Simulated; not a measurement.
**Core-electron binding energies in AlGaP₂**

Cell: a Materials Project structure (computed, not necessarily an observed phase), taken as it stands, repeated to a supercell; a hole's nearest image is 7.7 Å away.

```cif
data_AlGaP2
_symmetry_space_group_name_H-M 'P-4m2'
_symmetry_Int_Tables_number 115
_cell_length_a 3.8655
_cell_length_b 3.8655
_cell_length_c 5.4556
_cell_angle_alpha 90.000
_cell_angle_beta 90.000
_cell_angle_gamma 90.000
loop_
_atom_site_label
_atom_site_type_symbol
_atom_site_symmetry_multiplicity
_atom_site_Wyckoff_symbol
_atom_site_fract_x
_atom_site_fract_y
_atom_site_fract_z
Al1 Al 1 c 0.5000 0.5000 0.5000
Ga5 Ga 1 a 0.0000 0.0000 0.0000
P9 P 2 g 0.0000 0.5000 0.7496
```

One atom of each set is listed; the run and its k-mesh use a cell of 16 atoms with edges of 7.72, 7.72, 7.72 Å.

The numbers come from a DFT calculation (PBE, plane waves and PAW, scalar-relativistic, 420 eV cutoff, Γ-centred 4×4×4 k-points, fixed occupations).

Each value is a total-energy difference between the cell with one core hole and the ground state (ΔSCF), counted from the top of the valence band. The valence electrons get no spin in the cell with the hole, so they can't polarise against the unpaired core electron; that puts absolute values high, by some tenths of an eV and in some cases by about 1 eV. The periodic images are corrected with the calculated ε∞ = 9.06, 9.06, 9.15.

Task: Give the Al 2p, Ga 2p, P 2p lines of each distinct site.

Result: 

```json
{"line": "Al 2p", "atom": "1", "first shell": "4 P at 2.36 Å", "E_B (eV)": "73.0", "j = l + ½ / j = l − ½ (eV)": "72.9 / 73.3"}
{"line": "Ga 2p", "atom": "5", "first shell": "4 P at 2.37 Å", "E_B (eV)": "1121.3", "j = l + ½ / j = l − ½ (eV)": "1112.3 / 1139.3"}
{"line": "P 2p", "atom": "9", "first shell": "2 Al at 2.36 Å, 2 Ga at 2.37 Å", "E_B (eV)": "128.4", "j = l + ½ / j = l − ½ (eV)": "128.1 / 128.9"}
```

For p, d and f shells E_B is the weighted mean of the two lines, whose splitting comes from the free atom's Dirac orbitals.

The program doubts some values: the cell is too small to check the potential alignment. Absolute PBE values can be off by an eV or more. Multiplets, satellites and widths aren't calculated.

Time and hardware: a run of the calculation behind this (16 atoms in its input) took 2.4 min (wall time) on one thread of Arm Neoverse V2. The command was `dft run input.yaml --threads 1 --pin off --max-ram 2560MiB --backend cpu --events-out ev --progress --plain --runs-dir out`. The host was shared, so the time is rough. The program was a development build.
